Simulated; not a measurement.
**BiBrO: straining the crystal, a stretch of c alone**

An exercise on one series of results from a longer session: the logs are not shown, and one member is left open.

Computed with an electronic-structure code (DFT r2SCAN, scalar-relativistic, plane waves, PAW, unless a step's input says otherwise).

2 further runs of the same task are left out: 2 set aside as unsound or not needed.

## The system as given

The structure is tetragonal, space group P4/nmm (No. 129). The conventional cell has a = 3.926 Å, b = 3.926 Å, c = 8.526 Å, α = 90.00°, β = 90.00°, γ = 90.00°. Around Bi (site symmetry 4mm) lie 4 O at 2.33 Å and 4 Br at 3.19 Å. Br (site symmetry 4mm) has 4 Bi at 3.19 Å in its first shell of neighbours. Around O (site symmetry -4m2) lie 4 Bi at 2.33 Å.

Structure file:

```xyz
6
Lattice="3.9257 0.0000 0.0000 0.0000 3.9257 0.0000 0.0000 0.0000 8.5261" Properties=species:S:1:pos:R:3 pbc="T T T"
Bi    0.0000    1.9629    1.2468
Bi    1.9629    0.0000    7.2793
Br    0.0000    1.9629    5.6978
Br    1.9629    0.0000    2.8283
O     0.0000    0.0000    0.0000
O     1.9629    1.9629    0.0000
```

This cell was relaxed beforehand with the same method: volume 21.90 Å³/atom, gap on the mesh 2.67 eV.

The first run:

input.yaml reads:

```yaml
crystal:
  lattice:
    - [3.9257398753, 0.0, 0.0]
    - [0.0, 3.9257398753, 0.0]
    - [0.0, 0.0, 8.5261073699]
  atoms:
    - { symbol: Bi, position: [0.0, 0.5, 0.14623335] }
    - { symbol: Bi, position: [0.5, 0.0, 0.85376665] }
    - { symbol: Br, position: [0.0, 0.5, 0.6682767976] }
    - { symbol: Br, position: [0.5, 0.0, 0.3317232024] }
    - { symbol: O, position: [0.0, 0.0, 0.0] }
    - { symbol: O, position: [0.5, 0.5, 0.0] }
basis:
  ecutwfc: 500
kpoints:
  mp_grid: { grid: [6, 6, 4] }
hamiltonian:
  xc: r2scan
scf:
  occupations: { method: gaussian, width: 0.02 }
output:
  forces: true
  stress: true
  eigenvalues: true
```

Command:

```sh
$ dft run input.yaml --threads 1 --pin off --max-ram 2560MiB --backend cpu --events-out ev --progress --plain --runs-dir out
```

Among the steps run: Zero strain; Seeking the band edges; The cell strained by -2.0 %; The gap over the whole zone at -2.0 %; The cell strained by +2.0 %; Seeking the band edges at +2.0 %; The cell strained by -4.0 %; The gap over the whole zone at -4.0 %; The cell strained by +4.0 %; The gap over the whole zone at +4.0 %; Strain -6.0 %; Seeking the band edges at -6.0 %; At +6.0 %; Band edges over the zone at +6.0 %.

One table of the session follows, with a row left open; its other results are not shown here.

It belongs to the step «Energy, stress and gap against strain». Lengths are those of the vectors of the cell that was run; stresses in GPa:

```
strain (%)  ΔE (meV/atom)  c (Å)
      -6.0            6.4  8.015
      -4.0              ?      ?
      -2.0            0.6  8.356
      +0.0            0.0  8.526
      +2.0            0.4  8.697
      +4.0            1.3  8.867
      +6.0            2.7  9.038
```

**Question.** Estimate the row for strain (%) = -4.0.

Worked estimate for «ΔE (meV/atom)». A straight line through the neighbours (-6.0, 6.4) and (-2.0, 0.6) gives 6.4 + (0.6 − 6.4) × (-4.0 + 6.0) / (-2.0 + 6.0) = 3.5; a parabola fitted to 3 rows on both sides gives 2.7.

**Answer.** ΔE (meV/atom): 2.6; c (Å): 8.185. In «ΔE (meV/atom)» the line misses by +0.9 and the parabola by +0.1.

ΔE is over the unstrained cell. Stress in GPa, positive in compression, on the Cartesian axes of the input.

Limits of these values: Layers here are held mostly by dispersion, which this level lacks, so their spacing and the stiffness across them are unreliable there. Warnings in the runs' records: stress scf threshold loose.

Timing: 15 timed runs behind this (inputs of 6 atoms) took 15 s to 2.4 min of wall time each (median 62 s), on one thread of Arm Neoverse V2 or Intel Xeon Platinum 8488C (Sapphire Rapids). Among them: r2SCAN single point, 15 s; r2SCAN relaxation (6 runs), 62 to 91 s each; r2SCAN cell relaxation, 2.4 min. Each time covers all that its run computed. The hosts were shared, so the times are rough. The program was a development build.
